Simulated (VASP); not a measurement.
MgSi: equation of state with PBE

Crystal: MgSi.

```
Si Mg
1.0
     1.50251   -5.42602    0.00000
     1.50251    5.42602    0.00000
     0.00000    0.00000    4.34018
Si Mg
2 2
Direct
  0.57064 0.42936 0.75000
  0.42936 0.57064 0.25000
  0.16838 0.83162 0.25000
  0.83162 0.16838 0.75000
```

The cell comes from a database or a generator and needn't be the stable form of this composition.

```yaml
Program: VASP 6.6.1
Task: equation of state
Functional: PBE
Potentials_or_basis: VASP PAW PBE potentials, release 64 (Si, Mg)
Cutoff: 520 eV
k_mesh: 9 × 9 × 6
Occupations: fermi-dirac, width 0.05 eV
Spin: no spin polarisation
```

```yaml
Equilibrium_volume: 17.68 Å³/atom
Bulk_modulus_at_fixed_shape_and_positions: 61 GPa
Pressure_derivative_of_the_bulk_modulus: 4.3
```

Energy against volume, from the lowest point:
| volume (Å³/atom) | energy (meV/atom) |
| --- | --- |
| 16.630 | 13.20 |
| 16.984 | 5.59 |
| 17.338 | 1.31 |
| 17.692 | 0.00 |
| 18.046 | 1.34 |
| 18.400 | 5.09 |
| 18.754 | 11.01 |

All runs of the series together: 8.3 min on 1 thread of Intel(R) Xeon(R) 6975P-C (Granite Rapids) (shared host).

Caveat: the cell was scaled at fixed shape and fractional positions, which overstates the stiffness of a crystal with free parameters, most of all of layers and chains.
